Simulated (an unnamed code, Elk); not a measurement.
Deep levels in ErS

```
Er S
1.0
     0.00000    2.72100    2.72100
     2.72100    0.00000    2.72100
     2.72100    2.72100    0.00000
Er S
1 1
Direct
  0.00000 0.00000 0.00000
  0.50000 0.50000 0.50000
```

Atom numbers follow the list: Er1, S2.

The cell comes from COD entry 1527342, which wasn't checked; take it as a given geometry.

Where the f shell is localised, expect the real compound to differ from this run without U.

Runs of this kind can end on a higher state of the open shell or of the magnetic order, so this needn't be the ground state of the method.

Computed with DFT, PBE, all-electron APW+lo, Dirac cores, scalar-relativistic bands in Elk 11.2.3 with local patches.

The runs use a Γ-centred 10×10×10 k mesh, Fermi–Dirac smearing of 0.0272 eV, R·Kmax = 8 on the mean sphere radius, lmax = 10, spin-polarised from start moments Er1 up, ending with a cell moment of 2.25 μB; local orbitals for empty d or f shells were added to the species files; the unnamed code's LAPW agrees with Elk's plain run of this crystal in finding no gap and within 0.2 μB a magnetic atom in the moment (where the two part, Elk's levels and gaps are left out).

Levels are Kohn–Sham eigenvalues in eV below the Fermi level. Cores are solved by the Dirac equation on point nuclei, without Breit or QED terms; the bands are scalar-relativistic. These are initial-state values: measured binding energies are usually larger (except deep s levels of the heaviest atoms), while splittings and shifts carry over better.

Er1 (sphere radius 2.65 bohr, 66.16 e inside): 1s 57307.8, 2s 9620.7, 2p1/2 9162.6, 2p3/2 8245.6, 3s 2154.8, 3p1/2 1953.92, 3p3/2 1761.33, 3d3/2 1418.23, 3d5/2 1376.14, 4s 423.88, 4p1/2 343.62, 4p3/2 300.23, 4d3/2 168.21, 4d5/2 160.31
S2 (sphere radius 2.08 bohr, 14.28 e inside): 1s 2400.2, 2s 206.43, 2p1/2 152.04, 2p3/2 150.78

**Question.** What are the spin–orbit splittings of the core shells of S2?

**Answer.** 2p 1.3 eV.

Wall-clock with 2 atoms in the input: unnamed code, 5.7 min on one thread of Intel Xeon Gold 6455B (Sapphire Rapids). Time covers all that its run computed. The hosts were shared, and the unnamed code was a development build.
